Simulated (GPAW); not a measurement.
# TaSeS (P3m1) in GPAW: further runs

One crystal, TaSeS, is run at these levels: PBEsol, PBEsol+U; tasks: band structure.

All numbers are computed with GPAW 26.7.0; they aren't measurements. Logs are shortened: lines on timing, memory, paths and dates and some standing lists are left out, and cuts for length are marked. The log counts tension as positive stress, the text compression.

## 1. The crystal as given

It takes space group P3m1 (No. 156, trigonal). The conventional cell has a = 3.433 Å, b = 3.433 Å, c = 6.400 Å, α = 90.00°, β = 90.00°, γ = 120.00°. Around Ta (site symmetry 3m) lie 3 S at 2.49 Å and 3 Se at 2.62 Å. Se (site symmetry 3m) is surrounded by 3 Ta at 2.62 Å. S (site symmetry 3m) is surrounded by 3 Ta at 2.49 Å.

The cell comes from a database or a generator and needn't be the stable form of this composition.

## 2. Band structure, PBEsol

Input file run.py:

```python
from ase import Atoms
from ase.dft.bandgap import bandgap
from ase.io import write
from ase.units import GPa
from gpaw import GPAW, PW, setup_paths

setup_paths.insert(0, '.')

atoms = Atoms(['Ta', 'Se', 'S'],
              cell=[[3.4333277683, 0.0, 0.0],
                    [-1.7166638842, 2.9733490669, 0.0],
                    [0.0, 0.0, 6.39995]],
              scaled_positions=[[0.0, 0.0, 0.010597],
                                [0.6666666667, 0.3333333333, 0.743908],
                                [0.3333333333, 0.6666666667, 0.245495]],
              pbc=True)

calc = GPAW(mode=PW(600),
            xc='PBEsol',
            kpts={'size': (9, 9, 4), 'gamma': True},
            occupations={'name': 'fermi-dirac', 'width': 0.05},
            nbands=25,
            convergence={'density': 1e-05, 'energy': 1e-05},
            maxiter=150,
            txt='gpaw.txt')
atoms.calc = calc
energy = atoms.get_potential_energy()
forces = atoms.get_forces()
stress = atoms.get_stress()
calc.write('gs.gpw')
write('result.traj', atoms)
print(f'Energy: {energy:.6f} eV')
print('Forces (eV/A):')
print(forces.round(4))
print('Stress (GPa):', (stress / GPa).round(3))
print('Fermi level:', round(calc.get_fermi_level(), 4), 'eV')
print(f'Gap: {bandgap(calc)[0]:.4f} eV, direct: {bandgap(calc, direct=True)[0]:.4f} eV')

path = atoms.cell.bandpath('GMKGALHA,LM,KH', npoints=100, eps=1e-4)
bs_calc = calc.fixed_density(kpts=path, symmetry='off', nbands=40,
                             convergence={'bands': 'CBM+6.0', 'eigenstates': 1e-6}, txt='bands.txt')
bs = bs_calc.band_structure()
bs.write('bs.json')
print(f'Gap on the path: {bandgap(bs_calc)[0]:.4f} eV')
```

Potentials or basis: PAW data sets generated in the run's folder for this functional, pw.

Run with:

```console
$ gpaw-setup -f PBEsol S Se Ta
$ OMP_NUM_THREADS=1 python run.py
```

gpaw.txt:

```text
__  _  _
 | _ |_)|_||  |
 |__||  | ||/\| - 26.7.0

Input parameters:
  mode=PW(ecut=600.0),
  convergence={'density': 1e-05, 'energy': 1e-05},
  kpts=MonkhorstPack(size=(9, 9, 4), gamma=True),
  maxiter=150,
  nbands=25,
  occupations=Occupations(name='fermi-dirac', width=0.05),
  xc=XC(name='PBEsol')

Diagonalizing LCAO Hamiltonian
Converting LCAO to pw mode

            Se

         S

       Ta

Atoms  # Å, Bohr magnetons
|   | symbol |         x |        y |        z |    initial magnetic moments |
|---|--------|-----------|----------|----------|-----------------------------|
| 0 |     Ta |  0.000000 | 0.000000 | 0.067820 | ( 0.0000,  0.0000,  0.0000) |
| 1 |     Se |  1.716664 | 0.991116 | 4.760974 | ( 0.0000,  0.0000,  0.0000) |
| 2 |      S | -0.000000 | 1.982233 | 1.571156 | ( 0.0000,  0.0000,  0.0000) |

Unit cell  # Å
| periodic |         x |        y |        z |  lengths |     angles |
|----------|-----------|----------|----------|----------|------------|
|      yes |  3.433328 | 0.000000 | 0.000000 | 3.433328 |  90.000000 |
|      yes | -1.716664 | 2.973349 | 0.000000 | 3.433328 |  90.000000 |
|      yes |  0.000000 | 0.000000 | 6.399950 | 6.399950 | 120.000000 |

Number of symmetries: 6
Symmetry operations  # r_c * U_cc + t_c -> r_c
|   | kind |            matrix            |
|---|------|------------------------------|
| 0 |  σ   |  1, 1, 0,  0,-1, 0,  0, 0, 1 |
| 1 |  E   |  1, 0, 0,  0, 1, 0,  0, 0, 1 |
| 2 |  C3  |  0, 1, 0, -1,-1, 0,  0, 0, 1 |
| 3 |  σ   |  0,-1, 0, -1, 0, 0,  0, 0, 1 |
| 4 |  σ   | -1, 0, 0,  1, 1, 0,  0, 0, 1 |
| 5 |  C3  | -1,-1, 0,  1, 0, 0,  0, 0, 1 |

BZ-sampling:
  Number of BZ points: 324
  Number of IBZ points: 43

  Monkhorst-Pack size: [9, 9, 4]
  Monkhorst-Pack shift: [0.0, 0.0, 0.125]

K-points  # in reciprocal-cell coordinates
|     |                                coordinates |     weight |
|-----|--------------------------------------------|------------|
|   0 | (  0.00000000,   0.00000000,   0.00000000) | 0.00308642 |
|   1 | (  0.00000000,   0.00000000,   0.25000000) | 0.00617284 |
|   2 | (  0.00000000,   0.00000000,   0.50000000) | 0.00308642 |
|   3 | (  0.11111111,   0.00000000,  -0.25000000) | 0.01851852 |
|   4 | (  0.11111111,   0.00000000,   0.00000000) | 0.01851852 |
|   5 | (  0.11111111,   0.00000000,   0.25000000) | 0.01851852 |
|   6 | (  0.11111111,   0.00000000,   0.50000000) | 0.01851852 |
|   7 | (  0.22222222,  -0.11111111,   0.00000000) | 0.01851852 |
|   8 | (  0.22222222,  -0.11111111,   0.25000000) | 0.03703704 |
|   9 | (  0.22222222,  -0.11111111,   0.50000000) | 0.01851852 |
| ... |                                            |            |
|  42 | (  0.44444444,   0.44444444,   0.50000000) | 0.01851852 |

Plane wave coefficients: 2194
Cutoff: 600.0 eV

Spin-components: 1 (collinear spins)
Bands:           25
Projectors:      16
Spin-degeneracy: 2
Datatype:        complex128

Parallelization:
  kpt:    1
  domain: 1
  band:   1

Density:
  Valence electrons: 25.0
  Components: 1
  Grid points: [20 20 40]
  Charge: 0.0  # |e|

Potential:
  Grid points: [20 20 40]

species:
  Ta:
    name:    Tantalum
    Z:       73.0
    valence: 13
    core:    60
    charge:  0.0  # [|e|]
    compensation charges:
      type: gauss
      rc: 0.42  # [Å]
      lmax: 2
    cutoffs:
      filter: 2.36  # [Å]
      core: 3.45  # [Å]
    projectors
    | kind |    occ | energy [eV] | rcut [Å] |
    |------|--------|-------------|----------|
    |   5s |  2.000 |     -72.818 |    1.365 |
    |   6s |  2.000 |      -5.457 |    1.365 |
    |   5p |  6.000 |     -39.444 |    1.349 |
    |   6p |  0.000 |      -1.369 |    1.349 |
    |   5d |  3.000 |      -3.632 |    1.307 |
    |    d |        |      23.579 |    1.307 |

    Using partial waves for Ta as LCAO basis

  Se:
    name:    Selenium
    Z:       34.0
    valence: 6
    core:    28
    charge:  0.0  # [|e|]
    compensation charges:
      type: gauss
      rc: 0.27  # [Å]
      lmax: 2
    cutoffs:
      filter: 1.77  # [Å]
      core: 2.67  # [Å]
    projectors
    | kind |    occ | energy [eV] | rcut [Å] |
    |------|--------|-------------|----------|
    |   4s |  2.000 |     -17.281 |    0.847 |
    |   4p |  4.000 |      -6.511 |    1.005 |
    |    s |        |       9.930 |    0.847 |
    |    p |        |      20.700 |    1.005 |
    |    d |        |       0.000 |    0.847 |

    Using partial waves for Se as LCAO basis

  S:
    name:    Sulfur
    Z:       16.0
    valence: 6
    core:    10
    charge:  0.0  # [|e|]
    compensation charges:
      type: gauss
      rc: 0.24  # [Å]
      lmax: 2
    cutoffs:
      filter: 1.77  # [Å]
      core: 1.66  # [Å]
    projectors
    | kind |    occ | energy [eV] | rcut [Å] |
    |------|--------|-------------|----------|
    |   3s |  2.000 |     -17.192 |    0.974 |
    |   3p |  4.000 |      -6.978 |    0.979 |
    |    s |        |      10.020 |    0.974 |
    |    p |        |      20.234 |    0.979 |
    |    d |        |       0.000 |    0.900 |

    Using partial waves for S as LCAO basis

Reference energy: -500944.671244  # eV

eigensolver:
  PPCG
  Converge bands: occupied
  niter=2

density mixing:
  MSR1-Mixer
  Pratt-step length: 0.05
  Maximum mixing coefficient: 0.75
  Old densities: 10
  SVD Regularization: 0.005
  Good broyden scale: 1.0
  Trust region scale: 1.0
  Backstep threshold: 4.0
  History deletion threshold: 6.0
  Fourier metric: weight=20.0, sigma=0.015

occupation numbers:
  Fermi-Dirac:
    width: 0.0500  # eV

poisson solver:
  ecut: 4800.0  # eV

xc functional:
  name: PBEsol with 2 nearest neighbor stencil

convergence criteria:
- Maximum integral of absolute [dens]ity change: 1e-05 electrons / valence electron
- Maximum [total energy] change in last 3 cyles: 1e-05 eV / valence electron
- Maximum integral of absolute [eigenst]ate change: 4e-08 eV^2 / valence electron
maximum number of iterations: 150

SCF iterations
|iter     | |      energy | eigst |  dens |
|---------|-|-------------|-------|-------|
|iter:   1| |  -22.031214 | +0.10 |       |
|iter:   2| |  -21.940212 | -1.95 | -1.16 |
|iter:   3| |  -21.632827 | -1.78 | -1.20 |
|iter:   4| |  -21.612155 | -2.68 | -1.60 |
|iter:   5| |  -21.605185 | -3.54 | -1.88 |
|iter:   6| |  -21.604510 | -3.87 | -2.17 |
|iter:   7| |  -21.603907 | -4.79 | -2.76 |
|iter:   8| |  -21.603913 | -5.86 | -3.27 |
|iter:   9| |  -21.603913c| -7.30 | -3.95 |
|iter:  10| |  -21.603913c| -7.49c| -4.50 |
|iter:  11| |  -21.603913c| -8.11c| -5.32c|

Converged in 11 steps
Energy contributions relative to reference atoms: (reference = -500944.671244)

Energy contributions:
  Kinetic:          12.929958
  Coulomb:         -15.754350
  Zero:             -0.150190
  External:          0.000000
  Xc:              -18.621602
  Entropy:          -0.015460
  Spinorbit:         0.000000
  ----------------------------
  Free energy:     -21.611643
  Extrapolated:    -21.603913

dipole moment: (-5.650178, -10.991846, -21.379632)  # |e|*Ang

Fermi level: 7.056
Eigenvalues  # (at kpt = [0.000, 0.000, 0.000])
| band index |      eig [eV] | occ [0-2] |
|------------|---------------|-----------|
|          0 |       -61.578 |     2.000 |
|        ... |               |           |
|          4 |        -7.576 |     2.000 |
|          5 |        -6.079 |     2.000 |
|          6 |         0.567 |     2.000 |
|          7 |         3.610 |     2.000 |
|          8 |         3.610 |     2.000 |
|          9 |         5.578 |     2.000 |
|         10 |         6.868 |     1.955 |
|         11 |         6.868 |     1.955 |
|         12 |         7.078 |     0.783 |
|         13 |         7.260 |     0.033 |
|         14 |         7.260 |     0.033 |
|         15 |        10.875 |     0.000 |
|         16 |        10.875 |     0.000 |
|         17 |        11.505 |     0.000 |
|         18 |        12.394 |     0.000 |
|         19 |        16.193 |     0.000 |
|        ... |               |           |
|         24 |        20.347 |     0.000 |

No gap
No difference between direct/indirect transitions

Forces  # eV/Ang
|        x |        y |        z |
|----------|----------|----------|
|  0.00000 | -0.00000 | -0.02507 |  # Ta   0
|  0.00000 |  0.00000 |  0.39964 |  # Se   1
| -0.00000 |  0.00000 | -0.37440 |  # S    2

Stress tensor  # eV/Ang^3
|         x |         y |         z |
|-----------|-----------|-----------|
|  0.027128 |  0.000000 | -0.000000 |
|  0.000000 |  0.027128 | -0.000000 |
| -0.000000 | -0.000000 |  0.024875 |

# Writing to gs.gpw (mode='')
```

Run time: 1.7 min. Hardware: 1 thread of Arm Neoverse V1, shared host; peak memory 0.43 GiB.

Results:

- Free energy: -21.6116 eV
- Pressure: -4.2 GPa
- Largest force: 0.400 eV/Å
- Band gap along the path: none (metal or under the smearing width)

Forces on the atoms (eV/Å):
```
Ta   0.000  0.000 -0.025
Se   0.000  0.000  0.400
S    0.000  0.000 -0.374
```

Levels at the corners of the path, in eV from the Fermi level:
```
point  band 8  band 9  band 10  band 11  band 12  band 13  band 14  band 15  band 16  band 17
    Γ   -3.45   -3.45    -1.48    -0.19    -0.19     0.02     0.20     0.20     3.82     3.82
    M   -4.52   -4.11    -3.49    -3.12    -1.67    -0.88     2.32     2.82     3.83     4.59
    K   -5.10   -4.83    -3.60    -3.36    -3.14     1.38     1.74     1.84     3.76     3.77
    Γ   -3.45   -3.45    -1.48    -0.19    -0.19     0.02     0.20     0.20     3.82     3.82
    A   -3.43   -3.43    -3.37    -0.29    -0.29     0.19     0.19     0.81     4.07     4.07
    L   -4.94   -4.08    -3.58    -2.23    -1.47    -1.18     2.32     2.80     4.12     4.13
    H   -5.11   -4.95    -3.57    -3.33    -3.27     1.22     1.25     1.39     4.53     4.81
    A   -3.43   -3.43    -3.37    -0.29    -0.29     0.19     0.19     0.81     4.07     4.07
    L   -4.94   -4.08    -3.58    -2.23    -1.47    -1.18     2.32     2.80     4.12     4.13
    M   -4.52   -4.11    -3.49    -3.12    -1.67    -0.88     2.32     2.82     3.83     4.59
    K   -5.10   -4.83    -3.60    -3.36    -3.14     1.38     1.74     1.84     3.76     3.77
    H   -5.11   -4.95    -3.57    -3.33    -3.27     1.22     1.25     1.39     4.53     4.81
```

Caveat: spin-orbit coupling is left out, which moves the levels of the heavy elements; this functional lacks dispersion, which binds the layers, so the pressure and a relaxed spacing across them are unreliable.

## 3. Band structure, PBEsol+U

run.py, as its differences from that of step 2:

```diff
@@ -21,2 +21,3 @@
             occupations={'name': 'fermi-dirac', 'width': 0.05},
+            setups={'Ta': ':d,1.0'},
             nbands=25,
```

Potentials or basis: PAW data sets generated in the run's folder for this functional, pw.

Run with:

```console
$ gpaw-setup -f PBEsol S Se Ta
$ OMP_NUM_THREADS=1 python run.py
```

Wall time 1.8 min (1 thread of Arm Neoverse V1, shared host); peak memory 0.43 GiB.

Results (log left out):

```yaml
Free_energy: -20.5376 eV
Pressure: -3.5 GPa
Largest_force: 0.355 eV/Å
Band_gap_along_the_path: none (metal or under the smearing width)
```

Forces in eV/Å, atoms in the order of the input:
```
Ta   0.000  0.000 -0.048
Se   0.000  0.000  0.355
S    0.000  0.000 -0.307
```

Levels at the corners of the path, in eV from the Fermi level:
| point | band 10 | band 11 | band 12 | band 13 | band 14 | band 15 |
| --- | --- | --- | --- | --- | --- | --- |
| Γ | -1.55 | -0.25 | -0.25 | 0.03 | 0.21 | 0.21 |
| M | -3.56 | -3.20 | -1.74 | -0.89 | 2.39 | 2.87 |
| K | -3.66 | -3.42 | -3.22 | 1.40 | 1.76 | 1.86 |
| Γ | -1.55 | -0.25 | -0.25 | 0.03 | 0.21 | 0.21 |
| A | -3.44 | -0.35 | -0.35 | 0.20 | 0.20 | 0.82 |
| L | -3.64 | -2.31 | -1.54 | -1.19 | 2.39 | 2.85 |
| H | -3.64 | -3.39 | -3.33 | 1.23 | 1.27 | 1.42 |
| A | -3.44 | -0.35 | -0.35 | 0.20 | 0.20 | 0.82 |
| L | -3.64 | -2.31 | -1.54 | -1.19 | 2.39 | 2.85 |
| M | -3.56 | -3.20 | -1.74 | -0.89 | 2.39 | 2.87 |
| K | -3.66 | -3.42 | -3.22 | 1.40 | 1.76 | 1.86 |
| H | -3.64 | -3.39 | -3.33 | 1.23 | 1.27 | 1.42 |

Caveat: spin-orbit coupling is left out, which moves the levels of the heavy elements; this functional lacks dispersion, which binds the layers, so the pressure and a relaxed spacing across them are unreliable; U without spin polarisation on a metal has little footing.
